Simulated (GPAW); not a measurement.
Write an ASE script for GPAW 26.7.0 that does the following.

| Quantity | Value |
| --- | --- |
| Task | dielectric tensor |
| Functional | PBE |
| Potentials or basis | GPAW PAW data sets (gpaw-data 1.2.1) |
| Cutoff | 600 eV |
| Basis | pw |
| k mesh | 5 × 5 × 8 |
| Occupations | fermi-dirac, width 0.001 eV |
| Spin | no spin polarisation |
| Response ecut | 80 eV |
| Maxiter | 150 |
| Response k mesh | 7 × 7 × 11 |
| Response bands | 64 |
| Kernels | ["RPA"] |
| Coarser k mesh | 7 × 7 × 11 |

The structure of SiO2 lies in SiO2.xyz:

```xyz
6
Lattice="4.2331690000 0.0000000000 0.0000000000 0.0000000000 4.2331690000 0.0000000000 0.0000000000 0.0000000000 2.6126901500" Properties=species:S:1:pos:R:3 pbc="T T T"
Si     0.0000000000      0.0000000000      0.0000000000
Si     2.1165845000      2.1165845000      1.3063450750
O      3.4154858428      0.8176831572      1.3063450750
O      1.2989013428      1.2989013428      0.0000000000
O      0.8176831572      3.4154858428      1.3063450750
O      2.9342676572      2.9342676572      0.0000000000
```

The cell comes from a database or a generator and needn't be the stable form of this composition.

One way to write it, as run:

run.py

```python
import numpy as np
from ase.dft.bandgap import bandgap
from ase.io import read, write
from gpaw import GPAW, PW
from gpaw.response.df import DielectricFunction

atoms = read('SiO2.xyz')

calc = GPAW(mode=PW(600),
            xc='PBE',
            kpts={'size': (5, 5, 8), 'gamma': True},
            occupations={'name': 'fermi-dirac', 'width': 0.001},
            nbands=30,
            convergence={'density': 1e-06},
            maxiter=150,
            txt='gpaw.txt')
atoms.calc = calc
energy = atoms.get_potential_energy()
calc.write('gs.gpw')
write('result.traj', atoms)
print(f'Energy: {energy:.6f} eV')
print('Fermi level:', round(calc.get_fermi_level(), 4), 'eV')
print(f'Gap: {bandgap(calc)[0]:.4f} eV, direct: {bandgap(calc, direct=True)[0]:.4f} eV')

for size in [(7, 7, 11)]:
    name = 'x'.join(str(n) for n in size)
    dense = calc.fixed_density(kpts={'size': size, 'gamma': True},
                               nbands=70, convergence={'bands': 64, 'eigenstates': 1e-7},
                               update_fermi_level=True, txt=f'dense-{name}.txt')
    dense.write(f'{name}.gpw', mode='all')
    df = DielectricFunction(f'{name}.gpw', frequencies=np.array([0.0]), hilbert=False, eta=0.001,
                            ecut=80, nbands=64, intraband=False, txt=f'df-{name}.txt')
    for xc in ['RPA']:
        for direction in ['x', 'y', 'z', [0, 1, 1], [1, 0, 1], [1, 1, 0]]:
            e0, e = df.get_macroscopic_dielectric_constant(xc=xc, direction=direction)
            print(f'{name} {xc} {direction}: {e0:.4f} without, {e:.4f} with local fields')
```

Potentials or basis: GPAW PAW data sets (gpaw-data 1.2.1), pw.

The run is started by

```bash
$ OMP_NUM_THREADS=1 python run.py
```

Results of the run:

| Item | Value |
| --- | --- |
| Band gap on the k mesh | 5.71 eV, direct |
| Electronic dielectric tensor (diagonal) | 3.24, 3.24, 3.33 |

Caveat: the long-wavelength limit can be off by a per cent or two; an odd mesh through Γ misses points on the zone boundary, where band edges often lie.

It took 6.6 min on 1 thread of Intel(R) Xeon(R) Platinum 8259CL CPU @ 2.50GHz (Skylake/Cascade Lake) (shared host), peak memory 0.52 GiB.
